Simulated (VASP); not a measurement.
Wanted: the native input for a VASP 6.6.1 run.

| Property | Result |
| --- | --- |
| Task | optical spectrum |
| Functional | PBEsol |
| Potentials or basis | VASP PAW PBE potentials, release 64 (Hf_pv, S) |
| Cutoff | 520 eV |
| k mesh | 8 × 8 × 5 |
| Occupations | gaussian, width 0.02 eV |
| Spin | no spin polarisation |
| Further INCAR settings | ALGO = Normal; EDIFF = 1e-06; NBANDS = 59 |

The structure of HfS2 lies in POSCAR:

```
HfS2
1.0
    3.6396641800      0.0000000000      0.0000000000
   -1.8198320900      3.1520416411      0.0000000000
    0.0000000000      0.0000000000      6.0555624700
Hf S
1 2
Direct
    0.0000000000      0.0000000000      0.0000000000
    0.3333333333      0.6666666667      0.2360479500
    0.6666666667      0.3333333333      0.7639520500
```

The cell is a database's computed one.

One way to write it, as run:

INCAR

```
PREC = Accurate
ENCUT = 520
EDIFF = 1E-6
ISMEAR = 0
SIGMA = 0.02
LREAL = False
LASPH = True
NELM = 100
ALGO = Normal
ISIF = 2
LWAVE = False
LCHARG = False
GGA = PS
LOPTICS = True
NBANDS = 59
NEDOS = 1000
CSHIFT = 0.1
```

KPOINTS

```
Automatic mesh
0
Gamma
  8 8 5
```

Potentials or basis: VASP PAW PBE potentials, release 64 (Hf_pv, S).

Run with:

```sh
$ cat potpaw_PBE.64/Hf_pv/POTCAR potpaw_PBE.64/S/POTCAR > POTCAR
$ mpirun -np 1 vasp_std > vasp.out
```

Results of the run:

The pressure is -1.9 GPa, the largest force is 0.067 eV/Å and the band gap on the k mesh is 1.13 eV, indirect (least direct gap 1.85 eV).

Caveat: spectra need much finer meshes, so this one isn't converged; independent-particle spectra lack excitons; the PAW data sets were made with another functional, which shifts forces and pressure a little; spin-orbit coupling is left out, which moves the levels of the heavy elements; an odd mesh through Γ misses points on the zone boundary, where band edges often lie; this functional lacks dispersion, which binds the layers, so the pressure and a relaxed spacing across them are unreliable.

Wall time 3.5 min on 1 thread of Intel(R) Xeon(R) Platinum 8175M CPU @ 2.50GHz (Skylake/Cascade Lake), on a shared host, peak memory 0.3 GiB.
